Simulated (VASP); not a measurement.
The system is GaP.

```
Ga P
1.0
    -1.94302    3.36540    0.00000
    -5.82905   -3.36540    0.00000
     1.94302    1.12180    6.43081
Ga P
4 4
Direct
  0.50524 0.93232 0.30703
  0.99636 0.43751 0.30165
  0.49726 0.06222 0.69554
  0.00776 0.56859 0.69842
  0.49939 0.55838 0.17266
  0.99991 0.05741 0.17241
  0.49449 0.44287 0.82656
  0.99957 0.94070 0.82574
```

The cell comes from a database or a generator and needn't be the stable form of this composition.

The cell isn't the ideal one: all atoms moved at random, sigma 0.02 Å a component.

| Quantity | Value |
| --- | --- |
| Program | VASP 6.6.1 |
| Task | relaxation of the atoms |
| Functional | PBE |
| Dispersion | MBD-FI |
| Potentials or basis | VASP PAW PBE potentials, release 64 (Ga_d, P) |
| Cutoff | 520 eV |
| k mesh | 5 × 3 × 3 |
| Occupations | fermi-dirac, width 0.1 eV |
| Spin | no spin polarisation |

At the start: pressure -1.9 GPa; volume 21.03 Å³/atom.

Q: Where does the relaxation end?

A: Over 19 steps the energy falls by 5.5 meV/atom; space group R-3m (No. 166, to 0.05 Å).

Step by step:
| step | energy change (eV) | largest force (eV/Å) | pressure (GPa) |
| --- | --- | --- | --- |
| 1 | 0.0000 | 0.7091 | -1.88 |
| 2 | -0.0406 | 0.1474 | -1.92 |
| 3 | -0.0413 | 0.1465 | -1.92 |
| 4 | -0.0436 | 0.0271 | -1.97 |
| 5 | -0.0437 | 0.0326 | -1.99 |
| 6 | -0.0437 | 0.0347 | -1.98 |
| 7 | -0.0438 | 0.0175 | -1.98 |
| 8 | -0.0438 | 0.0203 | -1.98 |
| 9 | -0.0439 | 0.0143 | -1.96 |
| 10 | -0.0441 | 0.0163 | -1.97 |
| 11 | -0.0441 | 0.0175 | -1.97 |
| 12 | -0.0442 | 0.0084 | -1.98 |
| 13 | -0.0442 | 0.0086 | -1.97 |
| 14 | -0.0442 | 0.0066 | -1.97 |
| 15 | -0.0442 | 0.0078 | -1.97 |
| 16 | -0.0442 | 0.0070 | -1.97 |
| 17 | -0.0442 | 0.0056 | -1.98 |
| 18 | -0.0442 | 0.0064 | -1.97 |
| 19 | -0.0442 | 0.0031 | -1.97 |

Final structure:
```cif
data_structure
_symmetry_space_group_name_H-M 'P 1'
_symmetry_Int_Tables_number 1
_cell_length_a 3.8860
_cell_length_b 6.7308
_cell_length_c 6.8110
_cell_angle_alpha 109.233
_cell_angle_beta 90.000
_cell_angle_gamma 90.000
_cell_volume 168.20
loop_
_atom_site_label
_atom_site_type_symbol
_atom_site_fract_x
_atom_site_fract_y
_atom_site_fract_z
_atom_site_occupancy
Ga1 Ga 0.50041 0.93543 0.30669 1
Ga2 Ga 0.99978 0.43565 0.30629 1
Ga3 Ga 0.49989 0.06434 0.69371 1
Ga4 Ga 0.99994 0.56457 0.69332 1
P1 P 0.49981 0.55747 0.17181 1
P2 P 0.00034 0.05766 0.17251 1
P3 P 0.49992 0.44235 0.82749 1
P4 P 0.99992 0.94252 0.82819 1
```

Caveat: an odd mesh through Γ misses points on the zone boundary, where band edges often lie.

Run time: the VASP run behind this (8 atoms in its input) took 19 min of wall time on one MPI rank of Intel Xeon 6975P-C (Granite Rapids). Command: `mpirun -np 1 vasp_std > vasp.out`. The host was shared with other jobs, which can slow a run.
